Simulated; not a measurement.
## Spin-resolved density of states of VCl2O (Immm)

The geometry is a structure from the Materials Project, held fixed and not relaxed.

Functional, mesh and filling: PBE, 8×8×8 k mesh, Fermi–Dirac smearing of 0.05 eV. LAPW is all-electron LAPW. Site moments are integrated in spheres about the atoms.

The run was typed so:

```yaml
crystal:
  lattice:
    - [-1.758944, 1.82108, 6.544549]
    - [1.758944, -1.82108, 6.544549]
    - [1.758944, 1.82108, -6.544549]
  atoms:
    - { symbol: V, position: [0.5, 0.0, 0.5], spin: 0.8 }
    - { symbol: Cl, position: [0.627182, 0.627182, 0.0] }
    - { symbol: Cl, position: [0.372818, 0.372818, 0.0] }
    - { symbol: O, position: [0.0, 0.0, 0.0] }
magnetization:
  spin_polarized: true
kpoints:
  mp_grid: { grid: [8, 8, 8] }
scf:
  occupations: { method: fermi_dirac, width: 0.05 }
  lower_state_search: "off"
hamiltonian:
  xc: pbe
  pseudopotentials: { kind: all_electron, lapw: { basis_error: 0.001 } }
output:
  forces: true
  stress: true
  eigenvalues: false
  populations: true
  dos: { projected: true, de: 0.1, e_range: [-8, 5] }
```

Command: `dft run input.yaml --threads 2 --pin off --max-ram 6144MiB --backend cpu --events-out ev --progress --plain --runs-dir out`

**Question.** Give the density of states by spin, smoothed by a Gaussian of 0.15 eV.

**Answer.** 
```csv
E − E_F (eV),majority (states/eV/cell),minority (states/eV/cell)
-7.00,0.00,0.00
-6.60,0.07,0.02
-6.20,0.52,0.45
-5.80,0.27,0.35
-5.40,0.24,0.25
-5.00,0.68,0.51
-4.60,2.37,1.71
-4.20,2.95,3.40
-3.80,2.11,2.18
-3.40,2.97,3.10
-3.00,1.77,1.89
-2.60,1.48,1.49
-2.20,2.26,2.38
-1.80,1.90,2.19
-1.40,2.62,2.55
-1.00,0.25,0.10
-0.60,0.54,0.00
-0.20,1.86,0.00
0.20,0.76,0.00
0.60,1.05,0.16
1.00,0.70,1.08
1.40,0.72,1.62
1.80,1.55,2.03
2.20,3.06,2.16
2.60,0.52,2.73
3.00,0.30,0.72
3.40,0.34,0.37
3.80,0.48,0.34
4.20,0.63,0.45
```
Site moments (μB): V1 0.92, Cl2 -0.01, Cl3 -0.01, O4 -0.11. Cell moment 1.00 μB.

**Question.** How large is the spin polarisation of the states at the Fermi level?

**Answer.** (N↑ − N↓)/(N↑ + N↓) = +100 %, from 1.37 and 0.00 states/eV; these are averaged over the run's smearing, not the smoothing of the table, and they move with the mesh.

Löwdin populations of d and f shells (filled inner shells left out):

```json
{"shell": "V1 3d", "up": "2.26", "down": "1.12"}
```

The runs typed with the search for lower states off end where their start leads. The magnetic state is the one that this cell and start allow. It needn't be the compound's measured order, which may need a larger cell or be absent.

Timing: the run behind this (4 atoms in its input) took 1.7 min on 2 threads of Intel Xeon 6975P-C (Granite Rapids), with a peak memory of 1.8 GiB. The host was shared, so the time is rough. The program was a development build.
